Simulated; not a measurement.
# Spin-resolved density of states of MnI₂ (P-3m1)

Geometry: a structure as deposited in COD (the entry's cell lengths or inner coordinates differ somewhat from later room-temperature determinations); nothing is relaxed.

Functional, mesh and filling: LDA, 9×9×5 k mesh, Fermi–Dirac smearing of 0.05 eV. LAPW is all-electron LAPW. Site moments are integrated in spheres about the atoms. DFT+U (Dudarev's form): U = 3.0 eV on Mn d.

The run was typed so:

```yaml
crystal:
  lattice:
    - [4.16, 0.0, 0.0]
    - [-2.08, 3.6026656797, 0.0]
    - [0.0, 0.0, 6.82]
  atoms:
    - { symbol: Mn, position: [0.0, 0.0, 0.0], spin: 4.0 }
    - { symbol: I, position: [0.3333333333, 0.6666666667, 0.25] }
    - { symbol: I, position: [0.6666666667, 0.3333333333, 0.75] }
magnetization:
  spin_polarized: true
kpoints:
  mp_grid: { grid: [9, 9, 5] }
scf:
  occupations: { method: fermi_dirac, width: 0.05 }
hamiltonian:
  xc: lda
  pseudopotentials: { kind: all_electron, lapw: { basis_error: 0.001 } }
  hubbard: { sites: [{ species: Mn, l: d, u_eff: 3 }] }
output:
  forces: true
  stress: true
  eigenvalues: true
  hubbard: { sites: [{ species: Mn, l: d }] }
  populations: true
  dos: { projected: true, de: 0.1, e_range: [-10, 8] }
```

Command: `dft run input.yaml --threads 2 --pin off --max-ram 6144MiB --backend cpu --events-out ev --progress --plain --runs-dir out`

Task: Give the density of states by spin, smoothed by a Gaussian of 0.15 eV.

Result: 
```tsv
E − E_F (eV)	majority (states/eV/cell)	minority (states/eV/cell)
-7.00	0.00	0.00
-6.60	0.00	0.00
-6.20	0.08	0.00
-5.80	3.91	0.00
-5.40	6.84	0.00
-5.00	1.42	0.49
-4.60	2.30	1.81
-4.20	1.13	1.48
-3.80	0.87	0.90
-3.40	1.50	1.47
-3.00	1.77	1.99
-2.60	1.39	3.10
-2.20	1.23	2.72
-1.80	2.15	0.91
-1.40	2.53	0.11
-1.00	0.30	0.00
-0.60	0.00	0.00
-0.20	0.00	0.00
0.20	0.00	0.00
0.60	0.00	0.00
1.00	0.00	0.35
1.40	0.01	3.07
1.80	0.30	6.39
2.20	0.98	2.63
2.60	0.98	0.14
3.00	0.24	0.87
3.40	0.15	1.12
3.80	0.90	0.52
4.20	1.13	0.78
```
Site moments (μB): Mn1 4.67, I2 0.08, I3 0.08. Cell moment 5.00 μB.

Löwdin populations of d and f shells (filled inner shells left out):

```json
{"shell": "Mn1 3d", "up": "4.99", "down": "0.31"}
```

Spin–orbit coupling is left out although heavy atoms are present. These are results for the start and cell typed. The real compound can order otherwise, in a larger cell, or not at all, since semilocal functionals at zero temperature often overstate magnetism.

Cost: the run behind this (3 atoms in its input) took 45 s (wall time) on 2 threads of Arm Neoverse V1, with a peak memory of 0.73 GiB. The host was shared, and the program was a development build.
